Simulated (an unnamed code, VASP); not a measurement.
## HgSe in VASP and in the unnamed code

```xyz
2
Lattice="0.0000 3.0390 3.0390 3.0390 0.0000 3.0390 3.0390 3.0390 0.0000" Properties=species:S:1:pos:R:3 pbc="T T T"
Hg    0.0000    0.0000    0.0000
Se    4.5585    4.5585    4.5585
```

Alike in both runs: task band structure; functional LDA; k mesh 6 × 6 × 6; occupations fermi-dirac, width 0.05 eV; spin-orbit coupling, no magnetisation.

```csv
,VASP,unnamed code
version,VASP 6.6.1,unnamed code
potentials or method,"VASP PAW LDA potentials, release 64 (Hg, Se)",unnamed-code PAW
plane-wave cutoff (eV),520,420
valence electrons in the cell,18,36
```

VASP gave:

- gap on the k mesh at the Fermi level (eV): none
- pressure (GPa): -0.3

What did the unnamed code give for the same quantities?

gap on the k mesh at the Fermi level (eV): none; pressure (GPa): -1.0.

A gap of «none» marks a metal or a gap that the smearing closes. The two sets of potentials don't hold the same shells in valence.

Caveats: the PAW data sets come from PBE, with cores solved anew for the run's functional, which leaves a small shift of forces and pressure (unnamed code).

Run times:

|  | VASP | unnamed code |
| --- | --- | --- |
| wall time | not given | 46 s |
| run on | 1 core | 2 threads |
| processor | Intel Xeon Platinum 8259CL (Skylake/Cascade Lake) | Intel Xeon at 2.5 GHz (Skylake/Cascade Lake) |
| launch command | `mpirun -np 1 vasp_ncl > vasp.out` | `dft run input.yaml --threads 2 --pin off --max-ram 5632MiB --backend cpu --events-out ev --progress --plain --runs-dir out` |

Each time is that of a single run on a host shared with other jobs, which can slow it. A run may also have computed things that aren't shown. The unnamed code was a development build. These times show the scale of the cost.
